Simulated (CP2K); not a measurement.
## FeSi2 (Linzhiite) under changes of volume

One of the cells (12.314 Å³/atom); the others are scaled copies at fixed shape and fractional positions:

```xyz
3
Lattice="2.6840 0.0000 0.0000 0.0000 2.6840 0.0000 0.0000 0.0000 5.1280" Properties=species:S:1:pos:R:3 pbc="T T T"
Fe    0.0000    0.0000    0.0000
Si    1.3420    1.3420    3.7434
Si    1.3420    1.3420    1.3846
```

```yaml
Program: CP2K 2026.2
Functional: PBE
Potentials_or_basis: POTENTIAL_UZH Fe GTH-PBE-q16, Si GTH-PBE-q4; TZVP-MOLOPT-PBE-GTH basis
Density_cutoff: 6803 eV
k_mesh: 10 × 10 × 5
Occupations: fermi-dirac, width 0.05 eV
Spin: collinear spin, ferromagnetic start
Starting_moments: "[3.0, 0.0, 0.0] μB"
```

```tsv
volume (Å³/atom)	energy over the lowest point (meV/atom)	pressure (GPa)	largest force (eV/Å)
11.575	54.02	18.6	0.886
11.821	29.50	13.3	0.754
12.068	12.76	8.5	0.629
12.314	?	?	?
12.560	0.00	0.3	0.405
12.806	2.21	-3.1	0.306
13.053	9.37	-6.2	0.213
```

Question: What does the run at 12.314 Å³/atom give?

Answer: Energy over the lowest point 3.39 meV/atom; pressure 4.2 GPa; largest force 0.513 eV/Å.

Worked out: A Birch-Murnaghan fit of order 3 (a polynomial in V^(-2/3)) to the other rows has its minimum at 12.58 Å³/atom with B0 = V·E''(V) = 182 GPa and B' = 5.2 at fixed shape and positions, which overstates the stiffness. It gives 3.27 meV/atom at 12.314 Å³/atom, against the run's 3.39, and -dE/dV = 4.1 GPa, against 4.2.

Energies are extrapolated to zero smearing.

Caveats: the basis of atomic orbitals isn't converged, which shifts pressures, moduli and gaps.

Run times: 7 timed runs behind this (PBE single point; inputs of 3 atoms) needed 4.3 to 6.5 min of wall time each (median 5.6 min), on one thread of Arm Neoverse V2. Launch command: `OMP_NUM_THREADS=1 cp2k.psmp -i fesi2_eos.inp -o fesi2_eos.out`. The hosts were shared with other jobs.
